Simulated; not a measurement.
# BN: the effect of functional

The system is BN.

```
N B
1.0
     2.49824    0.00000    0.00000
    -1.24912    2.16354    0.00000
     0.00000    0.00000    6.63570
N B
2 2
Direct
  0.66667 0.33333 0.25000
  0.33333 0.66667 0.75000
  0.66667 0.33333 0.75000
  0.33333 0.66667 0.25000
```

Alike in all runs:

- Program: an electronic-structure code
- Task: band structure
- Potentials or basis: all-electron LAPW, scalar-relativistic
- Basis error allowed: 0.002 eV/atom
- k mesh: 12 × 12 × 4
- Occupations: fermi-dirac, width 0.05 eV
- Spin: no spin polarisation

```tsv
functional	cutoff	gap on the mesh (eV)	pressure (GPa)
PBE	480 eV (chosen from the basis error)	4.29	5.0
LDA	483 eV (chosen from the basis error)	4.09	-2.8
PBEsol	480 eV (chosen from the basis error)	4.18	2.1
r2SCAN	480 eV (chosen from the basis error)	?	?
```

**Question.** What does the run with functional r2SCAN give?

**Answer.** gap on the mesh 4.84 eV; pressure 1.1 GPa.

Caveats: this functional lacks dispersion, which binds the layers, so the pressure and a relaxed spacing across them are unreliable (some runs).

Wall times with 4 atoms in the input: PBEsol band structure, 13 s; LDA band structure, 13 s; PBE band structure, 13 s; r2SCAN band structure, 14 s. They ran on 2 threads of Arm Neoverse V1. Each time covers all that its run computed. The hosts were shared with other jobs. The program was a development build.
